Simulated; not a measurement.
# NaBH₄ (P4_2/nmc) by several functionals

All numbers come from an electronic-structure code. Spin-unpolarised throughout; all numbers are computed.

The cell is NaBH₄ (P4_2/nmc) from a database of computed structures; cell and atoms were relaxed with r2SCAN+rVV10. The symmetry is P4_2/nmc (No. 137, tetragonal); conventional cell a = 4.258 Å, c = 5.769 Å, 8.72 Å³ an atom. Na is surrounded by 12 H at 2.40–2.51 Å and 6 B at 2.88–3.01 Å; B is surrounded by 4 H at 1.22 Å and 6 Na at 2.88–3.01 Å; H is surrounded by 1 B at 1.22 Å and 3 Na at 2.40–2.51 Å.

```cif
data_structure
_symmetry_space_group_name_H-M 'P4_2/nmc:1'
_symmetry_Int_Tables_number 137
_cell_length_a 4.2581
_cell_length_b 4.2581
_cell_length_c 5.7693
_cell_angle_alpha 90.000
_cell_angle_beta 90.000
_cell_angle_gamma 90.000
_cell_volume 104.61
loop_
_atom_site_label
_atom_site_type_symbol
_atom_site_symmetry_multiplicity
_atom_site_Wyckoff_symbol
_atom_site_fract_x
_atom_site_fract_y
_atom_site_fract_z
_atom_site_occupancy
Na1 Na 2 a 0.50000 0.50000 0.50000 1
B1 B 2 b 0.50000 0.50000 0.00000 1
H1 H 8 g 0.00000 0.23444 0.37868 1
```

Relaxed lattice by functional, symmetry kept:
```json
{"functional": "PBE-D3(BJ)", "k mesh": "6×6×4", "a (Å)": "4.237", "c (Å)": "5.770", "volume (Å³/atom)": "8.63"}
{"functional": "r2SCAN+rVV10", "k mesh": "6×6×4", "a (Å)": "4.258", "c (Å)": "5.769", "volume (Å³/atom)": "8.72"}
```

On this one geometry the levels give:

| level | k mesh | gap (eV) | kind | edges | least direct gap (eV) |
| --- | --- | --- | --- | --- | --- |
| r2SCAN | 6×6×4 | 6.81 | indirect | Γ → Γ–Z (0.45) | 6.86 |
| HSE06 | 4×4×4 | 7.59 | indirect | Γ → Γ–Z (0.45) | 7.65 |
| PBE0 | 4×4×4 | 8.33 | indirect | Γ → Γ–Z (0.45) | 8.39 |

Wave cutoffs: 420 eV, 500 eV (r2SCAN).
Points off the special ones are mesh points or PBE's searched band edges, reused at the other levels. PBE's own run along the path (6.32 eV) came before the search for the edges and missed one, so it isn't listed.

HSE06 gives an indirect gap of 7.59 eV, from Γ to Γ–Z (0.45 of the way from Γ); the least direct gap is 7.65 eV at Γ–Z (0.40 of the way from Γ).

All these functionals give a gap of the same kind, indirect.

r2SCAN (ground state on 6×6×4): The clamped-ion dielectric constant comes out as 2.52 along x and y, 2.46 along z. Born charges, averaged over directions: Na +1.09, B +0.19, H -0.32 e. The program notes that the ground state's band table doesn't vouch for all the bands that the response reads.

The meshes of the hybrids are coarse, so their gaps aren't converged to the digits shown.

Run times: 7 timed runs behind this (inputs of 12 atoms) needed 43 s to 2.6 min of wall time each (median 66 s), on one NVIDIA H100 GPU, with 2 threads of AMD EPYC 7R13 (Zen 3). Of these: r2SCAN single point, 43 s; PBE band structure, 49 s; PBE-D3(BJ) relaxation, 56 s; r2SCAN+rVV10 relaxation, 66 s; PBE0 single point, 2 min; HSE06 single point, 2.5 min. Each time covers all that its run computed. The hosts were shared, and the program was a development build.
